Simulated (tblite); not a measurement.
Settings test, tblite on N

Simulated with tblite 0.8.0. This is a test of settings. The cell began as a database structure and was relaxed with r2SCAN+rVV10 in plane waves (unnamed code). All runs are without spin polarisation.

It is hexagonal, P6_3/mmc (No. 194); a = 3.580 Å, c = 7.642 Å in the conventional setting, 21.21 Å³ an atom. Around N lie 1 N at 1.09 Å.

The base run uses GFN2-xTB on a cluster of 72 atoms.

```python
import json
from ase import Atoms
from ase.build import make_supercell
from ase.units import Bohr, GPa, Hartree
from tblite.interface import Calculator

atoms = Atoms(['N', 'N', 'N', 'N'],
              cell=[[3.58042022, 0.0, 0.0], [-1.79021011, 3.10073487, 0.0], [0.0, 0.0, 7.64151398]],
              scaled_positions=[[0.333333333, 0.666666667, 0.32157079], [0.333333333, 0.666666667, 0.17842921], [0.666666667, 0.333333333, 0.82157079], [0.666666667, 0.333333333, 0.67842921]],
              pbc=True)
cluster = make_supercell(atoms, [[3, 0, 0], [0, 3, 0], [0, 0, 2]])
calc = Calculator('GFN2-xTB', cluster.numbers, cluster.positions / Bohr, lattice=cluster.cell[:] / Bohr, periodic=cluster.pbc)
calc.set('temperature', 0.02 / Hartree)
calc.set('max-iter', 150)
res = calc.singlepoint()
levels = res.get('orbital-energies') * Hartree
nv = round(res.get('orbital-occupations').sum() / 2)
cells = len(cluster) // len(atoms)
out = {'energy_per_cell': res.get('energy') * Hartree / cells, 'homo': levels[nv - 1], 'lumo': levels[nv],
       'stress': (-res.get('virial') * Hartree / cluster.get_volume() / GPa).tolist(), 'charges': res.get('charges')[:len(atoms)].tolist(), 'electrons': 2 * nv / cells}
json.dump(out, open('results.json', 'w'))
for key, value in out.items():
    print(key, value)
```

Command: `python run.py`. It took 3.1 s on 1 thread of Arm Neoverse V2 (shared host), peak memory 0.1 GiB.

It converged with a gap of 4.02 eV and a pressure of 0.53 GPa (positive in compression). xTB was fitted to molecules, so gaps, charges and pressures of solids can be far off.

Each further run moved one setting: accuracy (scale of the thresholds); temperature (electronic temperature in eV); method (Hamiltonian); max-iter (limit on cycles); cluster (size of the cluster in conventional cells). Changes are from the base run, which isn't itself converged in every setting; energies of another Hamiltonian, functional, basis or charge aren't compared, and those at a high electronic temperature are mostly its entropy term.

```csv
setting,how it ended,gap change (eV),energy change (meV/atom),pressure change (GPa),time (s)
accuracy = 10.0,converged,0.00,0.0,0.00,3.1
temperature = 0.1,converged,0.00,0.0,0.00,3.1
method = IPEA1-xTB,converged,2.71,–,-11.09,2.6
max-iter = 5 (poor on purpose),not converged,–,–,–,3.1
cluster = 1x1x1 (poor on purpose),converged,0.08,229.1,5.58,0.77
```

accuracy = 10.0 changes nothing that matters here. temperature = 0.1 changes nothing that matters here. With max-iter = 5 the cycle ended unconverged.

The end of the log, shortened, for max-iter = 5:

```
------------------------------------------------------------
  cycle        total energy    energy error   density error
------------------------------------------------------------
      1     -207.4692608026  -2.1070873E+02   2.8421885E-01
      2     -207.5702211118  -1.0096031E-01   1.5810425E-01
      3     -207.6135280146  -4.3306903E-02   1.5598297E-02
      4     -207.6135576928  -2.9678202E-05   1.2408990E-03
      5     -207.6135607629  -3.0701194E-06   6.0191852E-06
------------------------------------------------------------
 total:                                   2.603 sec
tblite.exceptions.TBLiteRuntimeError: SCF not converged in 5 cycles
```
